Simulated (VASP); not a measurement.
# CdInS2 (P-3m1) in VASP: reference runs, part 2 of 2

VASP 6.6.1. Earlier steps stand in the parts before.

## Step 3: Single point, PBE (atoms moved at random, drawn with an rms of 0.05 Å)

INCAR reads:

```
PREC     = Accurate       # precision mode
ENCUT    = 520            # plane-wave cutoff, eV
EDIFF    = 1E-7           # SCF threshold, eV
ISMEAR   = -1             # smearing method
SIGMA    = 0.05           # smearing width, eV
LREAL    = F              # projectors in reciprocal space
LASPH    = T              # aspherical terms in the spheres
NELM     = 80             # most SCF steps
ALGO     = Normal         # electronic algorithm
ISIF     = 2              # what is computed and relaxed
LWAVE    = F              # write WAVECAR
LCHARG   = T              # write CHGCAR
GGA      = PE             # functional
LELF     = T              # ELF
LVHAR    = T            
NBANDS   = 26             # bands
```

KPOINTS reads:

```
Automatic mesh
0
Gamma
  8 8 4
```

POSCAR reads:

```
CdInS2
1.0
    3.8694961422      0.0000000000      0.0000000000
   -1.9347480711      3.3510819590      0.0000000000
    0.0000000000      0.0000000000      6.8105290000
In Cd S
1 1 2
Direct
    0.0105850000      0.0096610000      0.5015860000
   -0.0032570000     -0.0009060000     -0.0002510000
    0.3462990000      0.6890950000      0.2452010000
    0.6755660000      0.3331350000      0.7530470000
```

Potentials or basis: VASP PAW PBE potentials, release 64 (In_d, Cd, S).

On the command line:

```console
$ cat potpaw_PBE.64/In_d/POTCAR potpaw_PBE.64/Cd/POTCAR potpaw_PBE.64/S/POTCAR > POTCAR
$ mpirun -np 1 vasp_std > vasp.out
```

OUTCAR:

```text
PREC = Accurate
   ENCUT = 520
   EDIFF = 1E-7
   ISMEAR = -1
   LREAL = F
   LASPH = T
   NELM = 80
   ISIF = 2
   GGA = PE

 ion  position               nearest neighbor table
   1  0.011  0.010  0.502-   4 2.79   3 2.81   4 2.81   3 2.83   4 2.84   3 2.87   2 3.39   2 3.42

   2  0.997  0.999  1.000-   3 2.75   4 2.76   3 2.77   4 2.79   4 2.83   3 2.85   1 3.39   1 3.42

   3  0.346  0.689  0.245-   2 2.75   2 2.77   1 2.81   1 2.83   2 2.85   1 2.87
   4  0.676  0.333  0.753-   2 2.76   1 2.79   2 2.79   1 2.81   2 2.83   1 2.84

  LATTYP: Found a hexagonal cell.
[... 890 lines left out ...]

 [... further k-points ...]
[... 5 lines left out ...]
  --------------------------------------------------------------------------------------
  -------------------------------------------------------------------------------------
  Total        0.0306963     -0.0232952      0.1418452     -0.0051967      0.0965320     -0.0523926
  in kB        0.5568979     -0.4226270      2.5733862     -0.0942791      1.7513040     -0.9505171
  external PRESSURE =       0.9025524 kB  Pullay stress =       0.0000000 kB

 VOLUME and BASIS-vectors are now :
 -----------------------------------------------------------------------------
  energy-cutoff  :      520.00
  volume of cell :       88.31
      direct lattice vectors                 reciprocal lattice vectors
     3.869496142  0.000000000  0.000000000     0.258431580  0.149205542  0.000000000
    -1.934748071  3.351081959  0.000000000     0.000000000  0.298411084  0.000000000
     0.000000000  0.000000000  6.810529000     0.000000000  0.000000000  0.146831472

 POSITION                                       TOTAL-FORCE (eV/Angst)
 -----------------------------------------------------------------------------------
      0.02227      0.03237      3.41607         0.006540      0.012823     -0.102052
      1.92390      3.34805      6.80882         0.050075      0.050692      0.055830
      0.00678      2.30921      1.66995        -0.010383     -0.100762     -0.033711
      1.96957      1.11636      5.12865        -0.046233      0.037247      0.079933
 -----------------------------------------------------------------------------------
    total drift:                                0.000396      0.000331     -0.000207

  FREE ENERGIE OF THE ION-ELECTRON SYSTEM (eV)
  ---------------------------------------------------
  free  energy   TOTEN  =       -13.0888680477 eV

  energy  without entropy=      -13.0810457328  energy(sigma->0) =      -13.08495689
```

Wall time 5.8 min (1 thread of Intel Xeon Platinum 8488C (Sapphire Rapids), shared host); peak memory 0.44 GiB.

What came out:

```
Free energy            : -13.0889 eV
Pressure               : 0.1 GPa
Largest force          : 0.107 eV/Å
Band gap on the k mesh : none (metal or under the smearing width)
```

Forces in eV/Å, atoms in the order of the input:
```
In   0.007  0.013 -0.102
Cd   0.050  0.051  0.056
S   -0.010 -0.101 -0.034
S   -0.046  0.037  0.080
```

## Step 4: Equation of state, PBE, 20.75 Å³/atom (volume scaled by 0.94)

INCAR reads:

```
PREC = Accurate
ENCUT = 520
EDIFF = 1E-7
ISMEAR = -1
SIGMA = 0.05
LREAL = False
LASPH = True
NELM = 100
ALGO = Normal
ISIF = 2
LWAVE = False
LCHARG = False
GGA = PE
NBANDS = 26
```

KPOINTS is that of step 3.

POSCAR reads:

```
CdInS2
1.0
    3.7905046686      0.0000000000      0.0000000000
   -1.8952523343      3.2826733362      0.0000000000
    0.0000000000      0.0000000000      6.6714996014
In Cd S
1 1 2
Direct
    0.0000000000      0.0000000000      0.5000000000
    0.0000000000      0.0000000000      0.0000000000
    0.3333333333      0.6666666667      0.2449510000
    0.6666666667      0.3333333333      0.7550490000
```

On the command line:

```console
$ cat potpaw_PBE.64/In_d/POTCAR potpaw_PBE.64/Cd/POTCAR potpaw_PBE.64/S/POTCAR > POTCAR
$ mpirun -np 1 vasp_std > vasp.out
```

Run time: 70 s. Hardware: 1 thread of Intel Xeon Platinum 8488C (Sapphire Rapids), shared host; peak memory 0.23 GiB.

It converged, with:

* Free energy: -13.0220 eV
* Pressure: 4.5 GPa
* Largest force: 0.018 eV/Å
* Band gap on the k mesh: none (metal or under the smearing width)

## Step 5: Equation of state, PBE, 21.19 Å³/atom (volume scaled by 0.96)

INCAR reads:

```
SYSTEM = CdInS2
PREC = Accurate ; ENCUT = 520
EDIFF = 1E-7 ; ISMEAR = -1
SIGMA = 0.05 ; LREAL = .FALSE.
LASPH = .TRUE. ; NELM = 60
ALGO = Normal ; ISIF = 2
LWAVE = .FALSE. ; LCHARG = .FALSE.
GGA = PE ; NBANDS = 26
```

KPOINTS reads:

```
regular mesh
0
G
  8 8 4
  0 0 0
```

POSCAR reads:

```
CdInS2
1.0
    3.8171992430      0.0000000000      0.0000000000
   -1.9085996215      3.3057915157      0.0000000000
    0.0000000000      0.0000000000      6.7184835410
In Cd S
1 1 2
Direct
    0.0000000000      0.0000000000      0.5000000000
    0.0000000000      0.0000000000      0.0000000000
    0.3333333333      0.6666666667      0.2449510000
    0.6666666667      0.3333333333      0.7550490000
```

On the command line:

```console
$ cat potpaw_PBE.64/In_d/POTCAR potpaw_PBE.64/Cd/POTCAR potpaw_PBE.64/S/POTCAR > POTCAR
$ mpirun -np 1 vasp_std > vasp.out
```

It took 68 s on 1 thread of Intel Xeon Platinum 8488C (Sapphire Rapids), shared host; peak memory 0.23 GiB.

Results (log left out):

| Item | Value |
| --- | --- |
| Free energy | -13.0631 eV |
| Pressure | 2.9 GPa |
| Band gap on the k mesh | none (metal or under the smearing width) |

## Step 6: Equation of state, PBE, 21.64 Å³/atom (volume scaled by 0.98)

INCAR reads:

```
PREC = Accurate
ENCUT = 520
EDIFF = 1E-7
ISMEAR = -1
SIGMA = 0.05
LREAL = False
LASPH = True
NELM = 80
ALGO = Normal
ISIF = 2
LWAVE = False
LCHARG = False
GGA = PE
NBANDS = 26
```

KPOINTS reads:

```
regular mesh
0
Gamma
  8 8 4
```

POSCAR reads:

```
CdInS2
1.0
    3.8435255869      0.0000000000      0.0000000000
   -1.9217627935      3.3285907984      0.0000000000
    0.0000000000      0.0000000000      6.7648193744
In Cd S
1 1 2
Direct
    0.0000000000      0.0000000000      0.5000000000
    0.0000000000      0.0000000000      0.0000000000
    0.3333333333      0.6666666667      0.2449510000
    0.6666666667      0.3333333333      0.7550490000
```

Potentials or basis: VASP PAW PBE potentials, release 64 (In_d, Cd, S).

On the command line:

```console
$ cat potpaw_PBE.64/In_d/POTCAR potpaw_PBE.64/Cd/POTCAR potpaw_PBE.64/S/POTCAR > POTCAR
$ mpirun -np 1 vasp_std > vasp.out
```

Wall time 82 s (1 thread of Intel Xeon Platinum 8488C (Sapphire Rapids), shared host); peak memory 0.24 GiB.

It converged, with:

```
Free energy            : -13.0868 eV
Pressure               : 1.4 GPa
Largest force          : 0.012 eV/Å
Band gap on the k mesh : none (metal or under the smearing width)
```

## Step 7: Equation of state, PBE, 22.52 Å³/atom (volume scaled by 1.02)

INCAR reads:

```
SYSTEM = CdInS2
ALGO = Normal ; EDIFF = 1E-7
ENCUT = 520 ; GGA = PE
ISIF = 2 ; ISMEAR = -1
LASPH = .True. ; LCHARG = .False.
LREAL = .False. ; LWAVE = .False.
NBANDS = 26 ; NELM = 100
PREC = Accurate ; SIGMA = 0.05
```

KPOINTS reads:

```
k-points
0
Gamma
  8 8 4
  0 0 0
```

POSCAR reads:

```
CdInS2
1.0
    3.8951226913      0.0000000000      0.0000000000
   -1.9475613456      3.3732752015      0.0000000000
    0.0000000000      0.0000000000      6.8556331555
In Cd S
1 1 2
Direct
    0.0000000000      0.0000000000      0.5000000000
    0.0000000000      0.0000000000      0.0000000000
    0.3333333333      0.6666666667      0.2449510000
    0.6666666667      0.3333333333      0.7550490000
```

On the command line:

```console
$ cat potpaw_PBE.64/In_d/POTCAR potpaw_PBE.64/Cd/POTCAR potpaw_PBE.64/S/POTCAR > POTCAR
$ mpirun -np 1 vasp_std > vasp.out
```

Run time: 95 s. Hardware: 1 thread of Intel Xeon Platinum 8488C (Sapphire Rapids), shared host; peak memory 0.25 GiB.

It converged, with:

- Free energy: -13.0895 eV
- Pressure: -1.1 GPa
- Largest force: 0.037 eV/Å
- Band gap on the k mesh: none (metal or under the smearing width)

## Step 8: Equation of state, PBE, 22.96 Å³/atom (volume scaled by 1.04)

INCAR reads:

```
ALGO = Normal
EDIFF = 1E-7
ENCUT = 520
GGA = PE
ISIF = 2
ISMEAR = -1
LASPH = T
LCHARG = F
LREAL = F
LWAVE = F
NBANDS = 26
NELM = 80
PREC = Accurate
SIGMA = 0.05
```

KPOINTS reads:

```
k-points
0
Gamma
  8 8 4
```

POSCAR reads:

```
CdInS2
1.0
    3.9204164045      0.0000000000      0.0000000000
   -1.9602082023      3.3951801997      0.0000000000
    0.0000000000      0.0000000000      6.9001515013
In Cd S
1 1 2
Direct
    0.0000000000      0.0000000000      0.5000000000
    0.0000000000      0.0000000000      0.0000000000
    0.3333333333      0.6666666667      0.2449510000
    0.6666666667      0.3333333333      0.7550490000
```

On the command line:

```console
$ cat potpaw_PBE.64/In_d/POTCAR potpaw_PBE.64/Cd/POTCAR potpaw_PBE.64/S/POTCAR > POTCAR
$ mpirun -np 1 vasp_std > vasp.out
```

Wall time 92 s (1 thread of Intel Xeon Platinum 8488C (Sapphire Rapids), shared host); peak memory 0.26 GiB.

The run converged. Its results:

```yaml
Free_energy: -13.0718 eV
Pressure: -2.2 GPa
Largest_force: 0.048 eV/Å
Band_gap_on_the_k_mesh: none (metal or under the smearing width)
```

## Step 9: Equation of state, PBE, 23.40 Å³/atom (volume scaled by 1.06)

INCAR reads:

```
ALGO = Normal
EDIFF = 1E-7
ENCUT = 520
GGA = PE
ISIF = 2
ISMEAR = -1
LASPH = True
LCHARG = False
LREAL = False
LWAVE = False
NBANDS = 26
NELM = 100
PREC = Accurate
SIGMA = 0.05
```

KPOINTS is that of step 8.

POSCAR reads:

```
CdInS2
1.0
    3.9453878829      0.0000000000      0.0000000000
   -1.9726939415      3.4168061344      0.0000000000
    0.0000000000      0.0000000000      6.9441026959
In Cd S
1 1 2
Direct
    0.0000000000      0.0000000000      0.5000000000
    0.0000000000      0.0000000000      0.0000000000
    0.3333333333      0.6666666667      0.2449510000
    0.6666666667      0.3333333333      0.7550490000
```

Potentials or basis: VASP PAW PBE potentials, release 64 (In_d, Cd, S).

On the command line:

```console
$ cat potpaw_PBE.64/In_d/POTCAR potpaw_PBE.64/Cd/POTCAR potpaw_PBE.64/S/POTCAR > POTCAR
$ mpirun -np 1 vasp_std > vasp.out
```

Run time: 91 s. Hardware: 1 thread of Intel Xeon Platinum 8488C (Sapphire Rapids), shared host; peak memory 0.26 GiB.

It converged, with:

```yaml
Free_energy: -13.0431 eV
Pressure: -3.1 GPa
Largest_force: 0.060 eV/Å
Band_gap_on_the_k_mesh: none (metal or under the smearing width)
```

## Step 10: Equation of state, PBE

Potentials or basis: VASP PAW PBE potentials, release 64 (In_d, Cd, S).

No new run: the results of the series are fitted here.

Results:

| Quantity | Value |
| --- | --- |
| Equilibrium volume | 22.11 Å³/atom |
| Bulk modulus at fixed shape and positions | 62 GPa |
| Pressure derivative of the bulk modulus | 4.9 |

Energy against volume, from the lowest point:
| volume (Å³/atom) | energy (meV/atom) |
| --- | --- |
| 20.753 | 18.27 |
| 21.195 | 7.99 |
| 21.636 | 2.06 |
| 22.078 | 0.00 |
| 22.520 | 1.39 |
| 22.961 | 5.83 |
| 23.403 | 13.00 |

Caveat: the cell was scaled at fixed shape and fractional positions, which overstates the stiffness of a crystal with free parameters, most of all of layers and chains.

## Step 11: The runs side by side

| task | cell | gap on the mesh (eV) | pressure (GPa) | largest force (eV/Å) |
| --- | --- | --- | --- | --- |
| single point | as given | none | 0.1 | 0.02 |
| single point | atoms moved at random, drawn with an rms of 0.05 Å | none | 0.1 | 0.11 |
| equation of state | as given | - | - | - |

Alike in all rows: level PBE; potentials or basis VASP PAW PBE potentials, release 64 (In_d, Cd, S); no spin polarisation; k mesh 8 × 8 × 4; cutoff (eV) 520; smearing fermi-dirac 0.05 eV.

Caveats: the cell was scaled at fixed shape and fractional positions, which overstates the stiffness of a crystal with free parameters, most of all of layers and chains (some runs).

Total energies depend on the potentials used, so only differences within one code and one set of settings carry meaning.
